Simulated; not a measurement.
Input of a run:

The input input.yaml:

```yaml
crystal:
  lattice:
    - [0.0, 3.251, 3.251]
    - [3.251, 0.0, 3.251]
    - [3.251, 3.251, 0.0]
  atoms:
    - { symbol: Au, position: [0.0, 0.0, 0.0] }
    - { symbol: In, position: [0.75, 0.75, 0.75] }
    - { symbol: In, position: [0.25, 0.25, 0.25] }
kpoints:
  mp_grid: { grid: [7, 7, 7] }
  band_path:
    path:
      - [0.0, 0.0, 0.0]
      - [0.5, 0.0, 0.5]
      - [0.5, 0.25, 0.75]
      - [0.375, 0.375, 0.75]
      - [0.0, 0.0, 0.0]
      - [0.5, 0.5, 0.5]
      - [0.625, 0.25, 0.625]
      - [0.5, 0.25, 0.75]
    npoints: 8
scf:
  occupations: { method: fermi_dirac, width: 0.05 }
hamiltonian:
  xc: pbesol
  pseudopotentials: { kind: all_electron, lapw: { basis_error: 0.002 } }
output:
  forces: true
  stress: true
  eigenvalues: true
```

Potentials or basis: all-electron LAPW, scalar-relativistic.

The run is started by

```bash
$ dft run input.yaml --threads 2 --pin off --max-ram 8192MiB --backend cpu --events-out ev --progress --plain --runs-dir out
```

Q: Predict the band gap along the path.

A: None (metal or under the smearing width).

Q: Estimate the pressure.

A: 1.5 GPa.

Levels at the corners of the path, in eV from the Fermi level:
```
point  band 41  band 42  band 43  band 44  band 45  band 46
    Γ     0.26     3.07     3.07     3.07     3.71     3.71
    X    -4.29    -1.95    -1.95    -0.27     2.36     8.99
    W    -3.95    -3.95    -2.19     3.62     3.62     5.02
    K    -4.36    -3.40    -1.20     1.03     4.36     6.60
    Γ     0.26     3.07     3.07     3.07     3.71     3.71
    L    -4.71     0.81     0.81     1.73     2.72     3.60
    U    -4.36    -3.40    -1.20     1.03     4.36     6.60
    W    -3.95    -3.95    -2.19     3.62     3.62     5.02
```

Caveat: spin-orbit coupling is left out, which moves the levels of the heavy elements.

Timing: the PBEsol band structure behind this (3 atoms in its input) needed 18 s of wall time on 2 threads of Intel Xeon Platinum 8259CL (Skylake/Cascade Lake), with a peak memory of 0.42 GiB. The host was shared, and the program was a development build.
